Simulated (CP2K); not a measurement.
The system is CuO (Tenorite).

```
Cu O
1.0
     2.90048    0.00000    0.00000
     0.88113    2.76341    0.00000
    -0.68631   -0.50152    5.05787
Cu O
2 2
Direct
  0.50000 0.00000 0.50000
  0.00000 0.50000 0.00000
  0.41840 0.58160 0.75000
  0.58160 0.41840 0.25000
```

Program: CP2K 2026.2. Alike in all runs: task band structure; no spin polarisation; cell as given; k mesh 10 × 10 × 5. Hardware: 2 threads of Arm Neoverse V1 (shared host).

Question: Order these runs on this cell by their wall time, lowest first.
A. level TB-mBJ; potentials or basis POTENTIAL_UZH Cu GTH-PBE-q11, O GTH-PBE-q6; TZVP-MOLOPT-PBE-GTH basis; smearing fermi-dirac 0.1 eV; EPS_DEFAULT 1.0E-10; NGRIDS 5; points a segment of the path (NPOINTS) 6; bands added on the path 2; CUTOFF of the grids 850 Ry
B. level r2SCAN; potentials or basis POTENTIAL_UZH Cu GTH-SCAN-q11, O GTH-SCAN-q6; TZVP-MOLOPT-SCAN-GTH basis; smearing fermi-dirac 0.0259 eV; EPS_DEFAULT 1.0E-10; NGRIDS 4; points a segment of the path (NPOINTS) 8; bands added on the path 4; CUTOFF of the grids 850 Ry
C. level LDA; potentials or basis GTH_POTENTIALS Cu GTH-PADE-q11, O GTH-PADE-q6; TZVP-MOLOPT-PBE-GTH basis; smearing fermi-dirac 0.05 eV; EPS_DEFAULT 1.0E-9; NGRIDS 4; points a segment of the path (NPOINTS) 6; bands added on the path 4; CUTOFF of the grids 600 Ry

Answer: C (140 s), B (300 s), A (820 s).

Caveats: the run has no spin polarisation; this is a model potential without an energy functional, so only levels have meaning (some runs).
